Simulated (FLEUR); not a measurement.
# TlCl (Pm-3m) in FLEUR: notebook, part 2 of 2

FLEUR MaX-R8.1 (later development tree).

### 10 Band structure, LDA

Changes to inp.xml since step 8:

```diff
@@ -9,3 +9,3 @@
       <coreElectrons ctail="T" frcor="F" kcrel="0" coretail_lmax="0"/>
-      <xcFunctional name="PBEs" relativisticCorrections="F"/>
+      <xcFunctional name="vwn" relativisticCorrections="F"/>
       <magnetism jspins="1"/>
@@ -24,3 +24,3 @@
       <xi:include xmlns:xi="http://www.w3.org/2001/XInclude" href="sym.xml"> </xi:include>
-      <bulkLattice scale="1.0196128224">
+      <bulkLattice scale="1.0">
          <bravaisMatrix>
```

crystal.txt

```
TlCl
&input cartesian=F /
3.8340000000  0.0000000000  0.0000000000
0.0000000000  3.8340000000  0.0000000000
0.0000000000  0.0000000000  3.8340000000
1.8897261246
1.0 1.0 1.0

2
81 0.0000000000  0.0000000000  0.0000000000
17 0.5000000000  0.5000000000  0.5000000000

&kpt div1=7 div2=7 div3=7 gamma=T /
```

inp.xml (bands)

```
<?xml version="1.0" encoding="UTF-8" standalone="no"?>
<fleurInput fleurInputVersion="0.39">
   <comment>
      TlCl                                                                                                
   </comment>
   <calculationSetup>
      <cutoffs Kmax="4.1" Gmax="12.7" GmaxXC="12.7" numbands="0"/>
      <scfLoop itmax="60" minDistance="0.00001" maxIterBroyd="15" imix="Anderson" alpha="0.05" precondParam="0.0" spinf="2.0" sdNocoIR="T"/>
      <coreElectrons ctail="T" frcor="F" kcrel="0" coretail_lmax="0"/>
      <xcFunctional name="vwn" relativisticCorrections="F"/>
      <magnetism jspins="1"/>
      <soc l_soc="F" theta="0.0" phi="0.0" spav="F"/>
      <expertModes spex="0" secvar="F"/>
      <geometryOptimization l_f="F" forcealpha="1.0" forcemix="BFGS" epsdisp="0.00001" epsforce="0.00001"/>
      <ldaU l_linMix="F" mixParam="0.05" spinf="1.0"/>
   </calculationSetup>
   <cell>
      <bzIntegration valenceElectrons="26.0" mode="hist" fermiSmearingEnergy="0.00183747">
         <kPointListSelection listName="path-1"/>
         <!-- k-points included here -->
         <xi:include xmlns:xi="http://www.w3.org/2001/XInclude" href="kpts.xml"> </xi:include>
      </bzIntegration>
      <!-- symmetry operations included here -->
      <xi:include xmlns:xi="http://www.w3.org/2001/XInclude" href="sym.xml"> </xi:include>
      <bulkLattice scale="1.0">
[... 31 lines left out ...]
            <stateOccupation state="(3p3/2)" spinUp="1.666667" spinDown="1.666667"/>
         </electronConfig>
         <energyParameters s="3" p="3" d="3" f="4"/>
         <lo type="SCLO" l="0" n="3" eDeriv="2"/>
         <lo type="SCLO" l="1" n="3" eDeriv="2"/>
         <lo type="SCLO" l="2" n="3" eDeriv="2"/>
         <lo type="SCLO" l="3" n="4" eDeriv="2"/>
      </species>
   </atomSpecies>
   <atomGroups>
      <atomGroup species="Thallium (Tl)">
         <relPos label="                   1">.0000000000 .0000000000 .0000000000</relPos>
         <force calculate="T" relaxXYZ="TTT"/>
      </atomGroup>
      <atomGroup species="Chlorine (Cl)">
         <relPos label="                   2">1.000/2.000 1.000/2.000 1.000/2.000</relPos>
         <force calculate="T" relaxXYZ="TTT"/>
      </atomGroup>
   </atomGroups>
   <output dos="F" band="T" slice="F">
      <checks vchk="F" cdinf="F"/>
      <bandDOS minEnergy="-.5*Htr" maxEnergy="0.5*Htr" sigma="0.015" storeEVData="T"/>
      <vacuumDOS vacdos="F" integ="F" star="F" nstars="0" locx1="0.0" locy1="0.0" locx2="0.0" locy2="0.0" nstm="0" tworkf="0.0"/>
      <unfoldingBand unfoldBand="F" supercellX="1" supercellY="1" supercellZ="1"/>
      <plotting iplot="0" polar="F">
         <plot TwoD="T" vec1="  1.0  0.0  0.0" vec2="  0.0  1.0  0.0" vec3="  0.0  0.0  1.0" zero="  0.0  0.0  0.0" file="plot"/>
      </plotting>
      <chargeDensitySlicing numkpt="0" minEigenval="0.0" maxEigenval="0.0" nnne="0" pallst="F"/>
      <specialOutput eonly="F"/>
      <moessbauerParams electricFieldGradient="T" isomerShift="T" coreHyperfine="T" valenceHyperfine="T"/>
      <magneticCircularDichroism mcd="F" energyLo="-10.0" energyUp="0.0"/>
   </output>
  <!-- We include the file relax.xml here to enable relaxations (see documentation) -->
  <xi:include xmlns:xi="http://www.w3.org/2001/XInclude" href="relax.xml"> <xi:fallback/> </xi:include>
</fleurInput>
```

Potentials or basis: all-electron, FLAPW.

Started as:

```bash
$ inpgen -f crystal.txt -profile fastHighL
$ # inp.xml edited to the form shown
$ fleur_MPI
$ fleur_MPI   # second run, on inp.xml (bands)
```

The log of the run:

```text
Welcome to FLEUR        (www.flapw.de)
      MaX-Release 8.1          (www.max-centre.eu)

 ========== k-point set info ==========
 Selected k-point list: default-1
 k-point list type: mesh
 7 x 7 x 7
 Number of k points: 20

 ------------Calculation Setup---------------------------
 Number of MPI-tasks      :            1
 Number of PE/node        :            1
 Number of OMP-threads    :            1
 Most efficient MPI parallelization for:
           1           2           4           5          10          20
 Additional eigenvalue parallelization possible
 Number of basis functions:          531
 Approximate size of matrices (H+S) per k-point:         0.004 GB
 --------------------------------------------------------
 Iteration:     1   Distance:       8.86673229 me/bohr^3
 Iteration:     2   Distance:       8.12855851 me/bohr^3
 Iteration:     3   Distance:       4.27830742 me/bohr^3
 Iteration:     4   Distance:       2.70155088 me/bohr^3
 Iteration:     5   Distance:       0.74779962 me/bohr^3
 Iteration:     6   Distance:       0.21521491 me/bohr^3
 Iteration:     7   Distance:       0.20029540 me/bohr^3
 Iteration:     8   Distance:       0.02418546 me/bohr^3
 Iteration:     9   Distance:       0.01451751 me/bohr^3
 Iteration:    10   Distance:       0.00655074 me/bohr^3
 Iteration:    11   Distance:       0.00054340 me/bohr^3
 Iteration:    12   Distance:       0.00041570 me/bohr^3
 Iteration:    13   Distance:       0.00010177 me/bohr^3
 Iteration:    14   Distance:       0.00000837 me/bohr^3

 ********************************************************************
 Run finished successfully
 Stop message:
   all done
 ********************************************************************
```

output (bands):

```text
Welcome to FLEUR        (www.flapw.de)
      MaX-Release 8.1          (www.max-centre.eu)

 ========== k-point set info ==========
 Selected k-point list: path-1
 k-point list type: path
 Number of k points: 60

 ------------Calculation Setup---------------------------
 Number of MPI-tasks      :            1
 Number of PE/node        :            1
 Number of OMP-threads    :            1
 Most efficient MPI parallelization for:
           1           2           3           4           5           6          10          12          15          20          30          60
 Additional eigenvalue parallelization possible
 Number of basis functions:          536
 Approximate size of matrices (H+S) per k-point:         0.004 GB
 --------------------------------------------------------
 Fermi energy correction for insulators:
 No automatic correction of the Fermi energy has been performed.

 Note: Band structure data (together with different weights) is also stored in the banddos.hdf file.
       A convenient way of extracting and plotting the data from that file is by making use of the

 ********************************************************************
 Run finished successfully
 Stop message:
   Charge density postprocessing done.
 ********************************************************************
```

out.xml (last iteration):

```text
<iteration numberForCurrentRun="   14" overallNumber="   14">
         <energyParameters units="Htr">
            <atomicEP atomType="1" spin="1" branch="6s" branchLowest="-4.50" branchHighest="0.65" value="-0.0725989304"/>
            <atomicEP atomType="1" spin="1" branch="6p" branchLowest="-2.47" branchHighest="1.47" value="0.1771423290"/>
            <atomicEP atomType="1" spin="1" branch="5d" branchLowest="-13.42" branchHighest="-0.16" value="-0.2248317859"/>
            <atomicEP atomType="1" spin="1" branch="5f" branchLowest="-3.88" branchHighest="1.90" value="0.5038011018"/>
            <loAtomicEP atomType="1" spin="1" branch="5p" branchLowest="-22.04" branchHighest="-2.47" value="-2.5343145952"/>
            <loAtomicEP atomType="1" spin="1" branch="5p" branchLowest="-22.04" branchHighest="-2.47" value="-2.5343145952"/>
            <loAtomicEP atomType="1" spin="1" branch="6s" branchLowest="-4.50" branchHighest="0.65" value="-0.0725989304"/>
            <loAtomicEP atomType="1" spin="1" branch="5d" branchLowest="-13.42" branchHighest="-0.16" value="-0.2517591411"/>
            <loAtomicEP atomType="1" spin="1" branch="5f" branchLowest="-3.88" branchHighest="1.90" value="0.5037903453"/>
[... 113 lines left out ...]
            <FockExchangeEnergyValence value="0.0000000000"/>
            <FockExchangeEnergyCore value="0.0000000000"/>
            <atomTypeDependentContributions atomType="1">
               <electronNucleiInteractionDifferentMTs value="25605.0558211609"/>
               <MadelungTerm value="-34.4829473755"/>
            </atomTypeDependentContributions>
            <atomTypeDependentContributions atomType="2">
               <electronNucleiInteractionDifferentMTs value="549.0161706688"/>
               <MadelungTerm value="-3.8463363631"/>
            </atomTypeDependentContributions>
            <tkbTimesEntropy value="0.0000000000"/>
            <freeEnergy value="-20737.8653967309"/>
            <extrapolationTo0K value="-20737.8653967309"/>
         </totalEnergy>
         <densityConvergence units="me/bohr^3">
            <chargeDensity spin="1" distance="0.0000083661"/>
         </densityConvergence>
      </iteration>
```

Run time: 39 s. Hardware: 1 thread of Arm Neoverse V1, shared host; peak memory 0.06 GiB.

What came out:

```
Free energy                                           : -564306.0652 eV
Band gap along the path                               : 1.87 eV, direct
Valence electrons inside the program's atomic spheres : Tl 17.15; Cl 6.56 (radii Tl 2.66, Cl 2.66 bohr)
```

Levels at the corners of the path, in eV from the valence-band top:
```csv
point,band 9,band 10,band 11,band 12,band 13,band 14,band 15,band 16,band 17,band 18
Γ,-9.62,-4.70,-1.51,-1.51,-1.51,7.60,7.60,7.66,7.66,7.66
X,-9.62,-5.57,-1.06,-1.06,0.00,1.87,6.39,6.39,8.53,11.30
M,-9.55,-3.50,-3.03,-3.03,-1.01,4.75,4.75,8.19,8.31,11.17
Γ,-9.62,-4.70,-1.51,-1.51,-1.51,7.60,7.60,7.66,7.66,7.66
R,-9.55,-2.28,-2.01,-2.01,-2.01,2.34,2.34,2.34,12.61,12.61
X,-9.62,-5.57,-1.06,-1.06,0.00,1.87,6.39,6.39,8.53,11.30
M,-9.55,-3.50,-3.03,-3.03,-1.01,4.75,4.75,8.19,8.31,11.17
R,-9.55,-2.28,-2.01,-2.01,-2.01,2.34,2.34,2.34,12.61,12.61
```

Core levels (eV from the Fermi level):
```tsv
atom	levels
1 Tl	1s1/2 -85418.4, 2s1/2 -15192.6, 2p1/2 -14585.7, 2p3/2 -12521.8, 3s1/2 -3621.3, 3p1/2 -3347.4, 3p3/2 -2888.6, 4s1/2 -803.0, 3d3/2 -2435.9, 3d5/2 -2337.8, 4p1/2 -685.1, 4p3/2 -573.3, 4d3/2 -380.7, 4d5/2 -359.9, 4f5/2 -110.9, 4f7/2 -106.3, 5s1/2 -125.0
2 Cl	1s1/2 -2733.3, 2s1/2 -243.4, 2p1/2 -184.4, 2p3/2 -182.7
```

Caveat: spin-orbit coupling is left out, which moves the levels of the heavy elements.
